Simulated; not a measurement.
**Turning moments in GdAgGe**

We look at GdAgGe: a measured crystal structure (space group P-62m), with 9 atoms per cell. Source: COD entry 1509361; it may be a high-temperature, high-pressure or metastable form.

```
Gd Ag Ge
1.0
     7.16540    0.00000    0.00000
    -3.58270    6.20542    0.00000
     0.00000    0.00000    4.23410
Gd Ag Ge
3 3 3
Direct
  0.41674 0.00000 0.00000
  0.58326 0.58326 0.00000
  0.00000 0.41674 0.00000
  0.75131 0.00000 0.50000
  0.24869 0.24869 0.50000
  0.00000 0.75131 0.50000
  0.66667 0.33333 0.50000
  0.33333 0.66667 0.50000
  0.00000 0.00000 0.00000
```

Site labels below count the atoms in this order, from 1.

Computed with DFT, PBE, PAW, plane waves, scalar-relativistic in a development build ahead of 0.2.0.

```yaml
Plane-wave_cutoff: 420 eV
k-point_mesh: 2×2×3 (Γ-centred)
Occupations: Gaussian smearing, 0.1 eV
```

Site moments are integrals over atomic spheres and don't add up to the total.

The mesh is too coarse to rank close states of a metal with certainty: differences of some tens of meV/atom may change, at times in sign.

Spins are non-collinear (locally collinear form of the functional); moments are vectors (x, y, z) in μB. Without spin–orbit coupling a common rotation of all moments costs nothing, so only their relative directions matter.

With 5 runs in all, an end need not be the lowest state of the cell.

Launched as:
```sh
dft run input.yaml --threads 4 --pin off --max-ram 9216MiB --backend cpu --events-out ev --progress --plain --runs-dir out
```

Machine: 4 threads of Arm Neoverse V1, with other jobs on the host.

A converged run took 41 to 750 s.

| starting vectors | settings | outcome | final moments | F − F(lowest) (meV/atom) |
| --- | --- | --- | --- | --- |
| Gd1 (0.00, 0.00, 7.00), Gd2 (0.00, 0.00, 7.00), Gd3 (0.00, 0.00, 7.00) | parallel moments along z | converged in 20 iterations | Gd1 (0.00, 0.00, 6.97), Gd2 (0.00, 0.00, 6.97), Gd3 (0.00, 0.00, 6.97) μB (all parallel), no gap | 0.0 |
| Gd1 (0.00, 0.00, 7.00), Gd2 (0.00, 0.00, -7.00), Gd3 (0.00, 0.00, 7.00) | opposed moments +-+ along z | converged in 22 iterations | Gd1 (0.00, 0.00, 6.98), Gd2 (0.00, 0.00, -6.98), Gd3 (0.00, 0.00, 6.98) μB (collinear, opposed), no gap | 0.3 |
| Gd1 (7.00, 0.00, 0.00), Gd2 (-6.08, -3.47, 0.00), Gd3 (-6.07, 3.49, 0.00) | flat spiral with wave vector (0 1 0) of the cell | converged in 53 iterations | Gd1 (6.98, -0.03, 0.00), Gd2 (-6.97, -0.03, 0.00), Gd3 (-6.97, 0.13, 0.00) μB (collinear, opposed), no gap | 0.3 |
| Gd1 (7.00, 0.00, 0.00), Gd2 (3.48, 6.07, 0.00), Gd3 (-6.08, -3.47, 0.00) | flat spiral with wave vector (1 0 0) of the cell | converged in 57 iterations | Gd1 (6.10, 3.39, 0.00), Gd2 (6.01, 3.53, 0.00), Gd3 (-6.08, -3.42, 0.00) μB (collinear, opposed), no gap | 0.3 |
| Gd1 (2.39, 0.00, 6.58), Gd2 (2.39, 0.00, -6.58), Gd3 (2.39, 0.00, 6.58) | moments +-+ canted by 20 degrees | converged in 59 iterations | Gd1 (0.93, 0.00, 6.91), Gd2 (-0.86, 0.00, -6.92), Gd3 (0.93, 0.00, 6.91) μB (collinear, opposed), no gap | 0.3 |

The ends span 0.3 meV/atom.
